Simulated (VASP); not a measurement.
TaAl3:

```
Ta Al
1.0
    -1.92060    1.92060    4.27010
     1.92060   -1.92060    4.27010
     1.92060    1.92060   -4.27010
Ta Al
1 3
Direct
  0.50000 0.50000 0.00000
  0.25000 0.75000 0.50000
  0.75000 0.25000 0.50000
  0.00000 0.00000 0.00000
```

```yaml
Program: VASP 6.6.1
Task: single point
Functional: PBEsol
Potentials_or_basis: VASP PAW PBE potentials, release 64 (Ta_pv, Al)
Cutoff: 520 eV
k_mesh: 10 × 10 × 10
Occupations: fermi-dirac, width 0.05 eV
Spin: no spin polarisation
```

On this cell: pressure -1.3 GPa; largest force under 0.003 eV/Å; band gap on the k mesh none (metal or under the smearing width).

The same run follows on a disturbed copy (atoms moved at random, drawn with an rms of 0.05 Å):

```
CELL_PARAMETERS angstrom
-1.92060 1.92060 4.27010
1.92060 -1.92060 4.27010
1.92060 1.92060 -4.27010
ATOMIC_POSITIONS crystal
Ta 0.49611 0.48527 0.99469
Al 0.25362 0.74723 0.50287
Al 0.74485 0.26540 0.51479
Al 0.98607 0.99450 0.99078
```

Question: What does the disturbed cell give?

Answer: The energy (extrapolated to zero smearing) moves by +13.1 meV/atom; pressure -0.9 GPa; largest force 0.733 eV/Å; band gap on the k mesh none (metal or under the smearing width).

Forces on the atoms (eV/Å):
```
Ta   0.506 -0.385  0.364
Al   0.281 -0.209 -0.311
Al  -0.632  0.171 -0.203
Al  -0.155  0.423  0.150
```

Stress tensor (GPa, compression positive):
```
-0.81 -0.25  0.57
-0.25 -0.84  0.19
 0.57  0.19 -1.18
```

Caveats: the PAW data sets were made with another functional, which shifts forces and pressure a little.

Timing: of two timed runs behind this (PBEsol single point; inputs of 4 atoms), the shorter took 75 s of wall time and the longer 5.4 min, on one MPI rank of Intel Xeon 6975P-C (Granite Rapids). Launch command: `mpirun -np 1 vasp_std > vasp.out`. The hosts were shared with other jobs, which can slow a run.
